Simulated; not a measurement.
## Electric field gradients in BaTiO₃ at a changed volume

The cell is an entry of the Crystallography Open Database (COD), relaxed with PBE at fixed cell and then changed (volume scaled by 1.04, ions relaxed).

```yaml
crystal:
  lattice:
    - [2.86488, 1.65404, 2.34823]
    - [-2.86488, 1.65404, 2.34823]
    - [0.00000, -3.30808, 2.34823]
  atoms:
    - { symbol: Ba, position: [0.99543, 0.99543, 0.99543] }
    - { symbol: Ti, position: [0.48124, 0.48124, 0.48124] }
    - { symbol: O, position: [0.51134, 0.51134, 0.02195] }
    - { symbol: O, position: [0.02195, 0.51134, 0.51134] }
    - { symbol: O, position: [0.51134, 0.02195, 0.51134] }
```

Atoms are numbered from 1 in the order listed; like atoms form one site, named after its first atom.

Computed with an electronic-structure code: DFT, PBE, plane waves and PAW, scalar-relativistic, 420 eV cutoff, Γ-centred 8×8×8 k-points, Fermi–Dirac smearing 0.02 eV.

Conventions: |V_zz| ≥ |V_yy| ≥ |V_xx|, η = (V_xx − V_yy)/V_zz, C_Q = eQV_zz/h.

135Ba: I = 3/2, Q = 153.0 mb; 49Ti: I = 7/2, Q = 247.0 mb; ¹⁷O: I = 5/2, Q = -25.58 mb. Q values from Pyykkö, Mol. Phys. 116, 1328 (2018).

| site | atoms (order as listed) | first shell | V_xx, V_yy, V_zz (10²¹ V/m²) | η | C_Q (MHz) |
| --- | --- | --- | --- | --- | --- |
| Ba | 1 | 12 O at 2.78–2.97 Å | -0.17, -0.17, 0.35 | 0.00 | 1.28 |
| Ti | 2 | 6 O at 1.87–2.20 Å | -0.92, -0.92, 1.85 | 0.00 | 11.0 |
| O | 3, 4, 5 | 2 Ti at 1.87–2.20 Å, angle 170°; also 4 Ba at 2.78–2.97 Å | -1.01, -1.18, 2.19 | 0.08 | -1.36 |

An axis of threefold or higher order runs through Ba and Ti, so V_zz lies along it and η is zero. At O V_zz points along the line of its two bonds (within 3°).

Without spin–orbit coupling (the program notes it for Ba) the gradients can shift by some per cent, and by up to a factor of two, as the program warns.

Run time: the run behind this (5 atoms in its input) needed 46 s (wall time) on one thread of Intel Xeon Platinum 8488C (Sapphire Rapids), with a peak memory of 0.51 GiB. Launch command: `dft run input.yaml --threads 1 --pin off --max-ram 3072MiB --backend cpu --events-out ev --progress --plain --runs-dir out`. The host was shared, so the time is rough. The program was a development build.
